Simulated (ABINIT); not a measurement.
# NbIr (P4/mmm) in ABINIT: further runs

The runs below take NbIr through relaxation of cell and atoms, single point, with PBE.

Program: ABINIT 10.8.3 (patched build). These are calculated values, not measurements. Logs are shortened: lines on timing, memory, paths and dates and some standing lists are left out, and cuts for length are marked. The log counts tension as positive stress, the text compression.

**1. The structure**

Symmetry: P4/mmm, No. 123, tetragonal system. Conventional cell: a = 2.850 Å, b = 2.850 Å, c = 3.861 Å, α = 90.00°, β = 90.00°, γ = 90.00°. Around Ir (site symmetry 4/mmm) lie 8 Nb at 2.79 Å and 4 Ir at 2.85 Å. Nb (site symmetry 4/mmm) is surrounded by 8 Ir at 2.79 Å and 4 Nb at 2.85 Å.

**2. Relaxation of cell and atoms, PBE**

File run.abi:

```
pp_dirpath "./"
pseudos "Ir.GGA_PBE-JTH.xml, Nb.GGA_PBE-JTH.xml"

acell 3*1.0
rprim
     5.3863760122     0.0000000000     0.0000000000
     0.0000000000     5.3863760122     0.0000000000
     0.0000000000     0.0000000000     7.2962325672
ntypat 2
znucl 77 41
natom 2
typat 1 2
chkprim 0
chksymtnons 0
tolsym 1.0e-6
xred
            0.0            0.0            0.0
            1/2            1/2            1/2

ecut 16.0
pawecutdg 32.0
pawxcdev 0
pawovlp -1
ecutsm 0.5

kptopt 1
ngkpt 7 7 5
nshiftk 1
shiftk 0.0 0.0 0.0

ixc 11

nband 18
occopt 3
tsmear 0.05 eV

nstep 80
tolvrs 1.0e-10

iomode 3
prteig 0
prtebands 0
prtwf 0
prtden 0

ionmov 2
optcell 2
ntime 50
tolmxf 2.0e-5
dilatmx 1.08
```

Potentials or basis: JTH PAW PBE v2.0.

Command:

```bash
> abinit run.abi > log 2>&1
```

run.abo:

```text
.Version 10.8.3 of ABINIT
 Symmetries : space group P4/m m m (#123); Bravais tP (primitive tetrag.)
================================================================================
 Values of the parameters that define the memory need of the present run
     intxc =       0    ionmov =       2      iscf =      17    lmnmax =      18
     lnmax =       6     mgfft =      30  mpssoang =       3    mqgrid =    3001
     natom =       2  nloc_mem =       2    nspden =       1   nspinor =       1
    nsppol =       1      nsym =      16    n1xccc =       1    ntypat =       2
    occopt =       3   xclevel =       2
       mpw =         830          nfft =       17280          nkpt =          30
 PAW method is used; the additional fine FFT grid is defined by:
   mgfftf=        45    nfftf =     40500
================================================================================
================================================================================

--------------------------------------------------------------------------------
------------- Echo of variables that govern the present computation ------------
--------------------------------------------------------------------------------
 -outvars: echo values of preprocessed input variables --------
            acell      1.0000000000E+00  1.0000000000E+00  1.0000000000E+00 Bohr
              amu      1.92220000E+02  9.29063800E+01
          chkprim           0
      chksymtnons           0
          dilatmx      1.08000000E+00
             ecut      1.60000000E+01 Hartree
           ecutsm      5.00000000E-01 Hartree
           ionmov           2
              ixc          11
         kptrlatt        7    0    0      0    7    0      0    0    5
          kptrlen      3.64811628E+01
            natom           2
            nband          18
            ngfft          24      24      30
          ngfftdg          30      30      45
             nkpt          30
            nstep          80
             nsym          16
            ntime          50
           ntypat           2
           occopt           3
          optcell           2
        pawecutdg      3.20000000E+01 Hartree
          pawovlp     -1.0000000000E+00
         pawxcdev           0
           prtden           0
        prtebands           0
           prteig           0
            prtwf           0
            rprim      5.3863760122E+00  0.0000000000E+00  0.0000000000E+00
                       0.0000000000E+00  5.3863760122E+00  0.0000000000E+00
                       0.0000000000E+00  0.0000000000E+00  7.2962325672E+00
          spgroup         123
           tolmxf      2.00000000E-05
           tolsym      1.00000000E-06
           tolvrs      1.00000000E-10
           tsmear      1.83746611E-03 Hartree
            typat      1  2
           useylm           1
           xangst      0.0000000000E+00  0.0000000000E+00  0.0000000000E+00
                       1.4251737165E+00  1.4251737165E+00  1.9304999987E+00
            xcart      0.0000000000E+00  0.0000000000E+00  0.0000000000E+00
                       2.6931880061E+00  2.6931880061E+00  3.6481162836E+00
             xred      0.0000000000E+00  0.0000000000E+00  0.0000000000E+00
                       5.0000000000E-01  5.0000000000E-01  5.0000000000E-01
            znucl       77.00000   41.00000

================================================================================

 chkinp: Checking input parameters for consistency.

================================================================================
== DATASET  1 ==================================================================

--- !DatasetInfo
iteration_state: {dtset: 1, }
dimensions: {natom: 2, nkpt: 30, mband: 18, nsppol: 1, nspinor: 1, nspden: 1, mpw: 830, }
cutoff_energies: {ecut:  16.0, pawecutdg:  32.0, }
electrons: {nelect:   2.80000000E+01, charge:   0.00000000E+00, occopt:   3.00000000E+00, tsmear:   1.83746611E-03, }
meta: {optdriver: 0, ionmov: 2, optcell: 2, iscf: 17, paral_kgb: 0, }
...

 Exchange-correlation functional for the present dataset will be:
  GGA: Perdew-Burke-Ernzerhof functional - ixc=11
  J.P.Perdew, K.Burke, M.Ernzerhof, PRL 77, 3865 (1996)

 Real(R)+Recip(G) space primitive vectors, cartesian coordinates (Bohr,Bohr^-1):
 R(1)=  5.3863760  0.0000000  0.0000000  G(1)=  0.1856536  0.0000000  0.0000000
 R(2)=  0.0000000  5.3863760  0.0000000  G(2)=  0.0000000  0.1856536  0.0000000
 R(3)=  0.0000000  0.0000000  7.2962326  G(3)=  0.0000000  0.0000000  0.1370570
 Unit cell volume ucvol=  2.1168594E+02 bohr^3
 Angles (23,13,12)=  9.00000000E+01  9.00000000E+01  9.00000000E+01 degrees

 Coarse grid specifications (used for wave-functions):

 getcut: wavevector=  0.0000  0.0000  0.0000  ngfft=  24  24  30
         ecut(hartree)=     18.662   => boxcut(ratio)=   2.11433

 Fine grid specifications (used for densities):

 getcut: wavevector=  0.0000  0.0000  0.0000  ngfft=  30  30  45
         ecut(hartree)=     37.325   => boxcut(ratio)=   2.02517

--- Pseudopotential description ------------------------------------------------
- pspini: atom type   1  psp file is ./Ir.GGA_PBE-JTH.xml
 Pseudopotential format is: paw10
 basis_size (lnmax)=  6 (lmn_size= 18), orbitals=   0   0   1   1   2   2
 Spheres core radius: rc_sph= 2.51065676
 Shapefunction is SIN type: shapef(r)=[sin(pi*r/rshp)/(pi*r/rshp)]**2
 Radius for shape functions =  2.20407242
 Compensation charge density is not taken into account in XC energy/potential

- pspini: atom type   2  psp file is ./Nb.GGA_PBE-JTH.xml
 Pseudopotential format is: paw10
 basis_size (lnmax)=  6 (lmn_size= 18), orbitals=   0   0   1   1   2   2
 Spheres core radius: rc_sph= 2.22094190
 Shapefunction is BESSEL type: shapef(r,l)=aa(1,l)*jl(q(1,l)*r)+aa(2,l)*jl(q(2,l)*r)
 Radius for shape functions =  1.90969629
 Compensation charge density is not taken into account in XC energy/potential

   1.42007389E+03                                ecore*ucvol(ha*bohr**3)
--------------------------------------------------------------------------------

================================================================================

=== [ionmov= 2] Broyden-Fletcher-Goldfarb-Shanno method (forces)
================================================================================

--- Iteration: ( 1/50) Internal Cycle: (1/1)
--------------------------------------------------------------------------------

---SELF-CONSISTENT-FIELD CONVERGENCE--------------------------------------------
[... 695 lines left out ...]
 Difference of energy with previous step (new-old):
           Absolute (Ha)=-1.62732E-07
           Relative     =-1.20885E-09

 At Broyd/MD step   7, gradients are converged :
  max grad (force/stress) = 1.4124E-05 < tolmxf= 2.0000E-05 ha/bohr (free atoms)

================================================================================

 ----iterations are completed or convergence reached----

 Mean square residual over all n,k,spin=   61.428E-11; max=  26.114E-08
 reduced coordinates (array xred) for    2 atoms
       0.000000000000      0.000000000000      0.000000000000
       0.500000000000      0.500000000000      0.500000000000
 rms dE/dt=  0.0000E+00; max dE/dt=  0.0000E+00; dE/dt below (all hartree)
    1       0.000000000000      0.000000000000      0.000000000000
    2       0.000000000000      0.000000000000      0.000000000000

 cartesian coordinates (angstrom) at end:
    1      0.00000000000000     0.00000000000000     0.00000000000000
    2      1.44685563955561     1.44685563955561     1.92046306168042

 cartesian forces (hartree/bohr) at end:
    1     -0.00000000000000    -0.00000000000000    -0.00000000000000
    2     -0.00000000000000    -0.00000000000000    -0.00000000000000
 frms,max,avg= 0.0000000E+00 0.0000000E+00   0.000E+00  0.000E+00  0.000E+00 h/b

 cartesian forces (eV/Angstrom) at end:
    1     -0.00000000000000    -0.00000000000000    -0.00000000000000
    2     -0.00000000000000    -0.00000000000000    -0.00000000000000
 frms,max,avg= 0.0000000E+00 0.0000000E+00   0.000E+00  0.000E+00  0.000E+00 e/A
 length scales=  5.468321804970  5.468321804970  7.258298442997 bohr
              =  2.893711279111  2.893711279111  3.840926123361 angstroms
 Fermi (or HOMO) energy (hartree) =   0.53166   Average Vxc (hartree)=  -0.47073
 Eigenvalues (hartree) for nkpt=  30  k points:
 kpt#   1, nband= 18, wtk=  0.00408, kpt=  0.0000  0.0000  0.0000 (reduced coord)
  -1.48895   -1.26852   -1.26278   -1.26278   -0.61004   -0.59250   -0.59250    0.22292
   0.31890    0.33420    0.44678    0.44678    0.50164    0.51458    0.58751    0.67554
   0.68520    0.68817
      occupation numbers for kpt#   1
   2.00000    2.00000    2.00000    2.00000    2.00000    2.00000    2.00000    2.00000
   2.00000    2.00000    2.00000    2.00000    2.00000    1.99982    0.00000    0.00000
   0.00000    0.00000
 prteigrs : prtvol=0 or 1, do not print more k-points.

--- !EnergyTerms
iteration_state     : {dtset: 1, itime: 7, icycle: 1, }
comment             : Components of total free energy in Hartree
kinetic             :  2.27354256363637E+01
hartree             :  1.75755059620127E+01
xc                  : -1.02374840951422E+01
Ewald energy        : -1.18990912300241E+02
psp_core            :  6.54286549682043E+00
local_psp           : -7.41442832348314E+01
PAW spherical_terms :  2.19026110057900E+01
internal            : -1.34616271529228E+02
'-kT*entropy'       : -5.00555755610686E-04
total_energy        : -1.34616772084984E+02
total_energy_eV     : -3.66310898039169E+03
...

--- !EnergyTermsDC
iteration_state     : {dtset: 1, itime: 7, icycle: 1, }
comment             : '"Double-counting" decomposition of free energy'
band_energy         : -8.35831548848978E+00
Ewald energy        : -1.18990912300241E+02
psp_core            :  6.54286549682043E+00
xc_dc               : -1.55849196031420E+01
PAW spherical_terms :  1.77500888826644E+00
internal            : -1.34616273006786E+02
'-kT*entropy'       : -5.00555755610686E-04
total_energy_dc     : -1.34616773562542E+02
total_energy_dc_eV  : -3.66310902059809E+03
...

--- !EnergyTermsWithPAWCore
iteration_state     : {dtset: 1, itime: 7, icycle: 1, }
comment             : 'Components of total free energy, including PAW core contributions'
Total energy        : -2.16479131184870E+04
Total energy DC     : -2.16479131199645E+04
Total energy (eV)   : -5.89069725286588E+05
Total energy DC (eV): -5.89069725326795E+05
...

 Cartesian components of stress tensor (hartree/bohr^3)
  sigma(1 1)=  1.41239146E-07  sigma(3 2)=  0.00000000E+00
  sigma(2 2)=  1.41239146E-07  sigma(3 1)=  0.00000000E+00
  sigma(3 3)= -1.51647168E-08  sigma(2 1)=  0.00000000E+00

-Cartesian components of stress tensor (GPa)         [Pressure= -2.6215E-03 GPa]
- sigma(1 1)=  4.15539913E-03  sigma(3 2)=  0.00000000E+00
- sigma(2 2)=  4.15539913E-03  sigma(3 1)=  0.00000000E+00
- sigma(3 3)= -4.46161371E-04  sigma(2 1)=  0.00000000E+00

== END DATASET(S) ==============================================================
================================================================================

 -outvars: echo values of variables after computation  --------
            acell      5.4683218050E+00  5.4683218050E+00  7.2582984430E+00 Bohr
           etotal     -1.3461677356E+02
            fcart     -0.0000000000E+00 -0.0000000000E+00 -0.0000000000E+00
                      -0.0000000000E+00 -0.0000000000E+00 -0.0000000000E+00
           strten      1.4123914577E-07  1.4123914577E-07 -1.5164716781E-08
                       0.0000000000E+00  0.0000000000E+00  0.0000000000E+00
           xangst      0.0000000000E+00  0.0000000000E+00  0.0000000000E+00
                       1.4468556396E+00  1.4468556396E+00  1.9204630617E+00
             xred      0.0000000000E+00  0.0000000000E+00  0.0000000000E+00
                       5.0000000000E-01  5.0000000000E-01  5.0000000000E-01
 Calculation completed.
```

Run time: 92 s. Hardware: 1 thread of Intel Xeon Platinum 8488C (Sapphire Rapids), shared host; peak memory 0.11 GiB.

What came out:

| Property | Result |
| --- | --- |
| Free energy | -3663.1090 eV |
| Relaxed volume | 16.08 Å³/atom |
| Relaxed cell | a = 2.894 Å, b = 2.894 Å, c = 3.841 Å, α = 90.00°, β = 90.00°, γ = 90.00° |
| Space group after relaxing (to 0.05 Å) | P4/mmm (No. 123) |
| Energy gained by relaxing | 10.5 meV/atom |
| Ionic steps | 7 |
| Pressure after relaxing | 0.0 GPa |
| Band gap on the k mesh | none (metal or under the smearing width) |

Step by step:
| step | energy change (eV) | largest force (eV/Å) | pressure (GPa) | volume (Å³) |
| --- | --- | --- | --- | --- |
| 1 | 0.0000 | 0.0000 | 6.59 | 31.37 |
| 2 | -0.0167 | 0.0000 | 1.10 | 32.00 |
| 3 | -0.0189 | 0.0000 | -0.25 | 32.18 |
| 4 | -0.0203 | 0.0000 | -0.78 | 32.25 |
| 5 | -0.0209 | 0.0000 | -0.48 | 32.22 |
| 6 | -0.0210 | 0.0000 | -0.10 | 32.17 |
| 7 | -0.0210 | 0.0000 | 0.00 | 32.16 |

Final structure:
```
Ir Nb
1.0
     2.89371    0.00000    0.00000
     0.00000    2.89371    0.00000
     0.00000    0.00000    3.84093
Ir Nb
1 1
Direct
  0.00000 0.00000 0.00000
  0.50000 0.50000 0.50000
```

**3. Single point, PBE (cell relaxed)**

File run.abi:

```
# Pseudopotentials
pp_dirpath "./"
pseudos "Ir.GGA_PBE-JTH.xml, Nb.GGA_PBE-JTH.xml"

# Structure
acell 3*1.0 Angstrom
rprim
     2.8937112800     0.0000000000     0.0000000000
     0.0000000000     2.8937112800     0.0000000000
     0.0000000000     0.0000000000     3.8409261300
ntypat 2
znucl 77 41
natom 2
typat 1 2
xred
     0.0000000000     0.0000000000     0.0000000000
     0.5000000000     0.5000000000     0.5000000000
chkprim 0
chksymtnons 0
tolsym 1.0e-6

# Plane-wave basis
ecut 16.0
pawecutdg 32.0
pawxcdev 0

# k points
kptopt 1
ngkpt 7 7 5
nshiftk 1
shiftk 0.0 0.0 0.0

# Exchange and correlation
ixc 11

# Bands and occupations
nband 18
occopt 3
tsmear 0.00183747

# SCF cycle
nstep 100
tolvrs 1.0e-9

# Output
iomode 3
prtwf 0
prtden 0
prteig 0
prtebands 0
enunit 1
```

Potentials or basis: JTH PAW PBE v2.0.

Command:

```bash
> abinit run.abi > log 2>&1
```

Wall time 13 s (1 thread of Intel Xeon Platinum 8488C (Sapphire Rapids), shared host); peak memory 0.1 GiB.

The run converged. Its results:

* Free energy: -3663.1105 eV
* Pressure: -0.4 GPa
* Band gap on the k mesh: none (metal or under the smearing width)
* Valence electrons inside the program's atomic spheres: Ir 13.58; Nb 10.12

Stress tensor (GPa, compression positive):
```
-0.40  0.00  0.00
 0.00 -0.40  0.00
 0.00  0.00 -0.47
```

Levels at points of the mesh, in eV from the Fermi level:
| k point | band 12 | band 13 | band 14 | band 15 | band 16 | band 17 |
| --- | --- | --- | --- | --- | --- | --- |
| (0.00, 0.00, 0.00) | -2.31 | -0.82 | -0.46 | 1.52 | 3.92 | 4.18 |

Spin-orbit coupling is left out, which matters for the levels of Ir.
